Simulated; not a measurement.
**How far is PAW off for LuTe?**

```xyz
2
Lattice="0.0000 3.0069 3.0069 3.0069 0.0000 3.0069 3.0069 3.0069 0.0000" Properties=species:S:1:pos:R:3 pbc="T T T"
Lu    0.0000    0.0000    0.0000
Te    3.0069    3.0069    3.0069
```

Atoms are numbered in the order listed.

Structure from Materials Project entry mp-1254 (possibly hypothetical), not relaxed further.

No spin–orbit coupling, which matters for the heavy atoms here.

All numbers are computed: DFT, r2SCAN, PAW with the program's default frozen-core files, scalar-relativistic; DFT, r2SCAN, all-electron LAPW, scalar-relativistic.

For PAW: a Γ-centred 12×12×12 k mesh, Fermi–Dirac smearing of 0.08 eV, cutoff 500 eV, no spin polarisation; the PAW files were made with PBE, and the program remakes their frozen cores for this functional. LAPW targets a basis error of 1 meV/atom. The runs share mesh, smearing and spin set-up. Plane-wave (PAW) pressures include the program's estimate of the Pulay term.

Stress and pressure are positive in compression.

Levels count from the Fermi level.

PAW results:

```json
{"quantity": "pressure (GPa)", "PAW": "0.22"}
{"quantity": "highest filled level at X (eV)", "PAW": "-2.098"}
{"quantity": "lowest empty level at X (eV)", "PAW": "0.277"}
{"quantity": "highest filled level at W (eV)", "PAW": "-5.448"}
{"quantity": "lowest empty level at W (eV)", "PAW": "0.915"}
```

**Question.** What does full-potential LAPW give for the same quantities?

**Answer.** 
| quantity | LAPW |
| --- | --- |
| pressure (GPa) | 0.22 |
| highest filled level at X (eV) | -2.098 |
| lowest empty level at X (eV) | 0.278 |
| highest filled level at W (eV) | -5.450 |
| lowest empty level at W (eV) | 0.915 |

Time and hardware: of two timed runs behind this (inputs of 2 atoms), the shorter took 46 s of wall time and the longer 51 s, on one thread of Arm Neoverse V1. Launch command: `dft run input.yaml --threads 1 --pin off --max-ram 2048MiB --backend cpu --events-out ev --progress --plain --runs-dir out`. The hosts were shared, so the times are rough. The program was a development build.
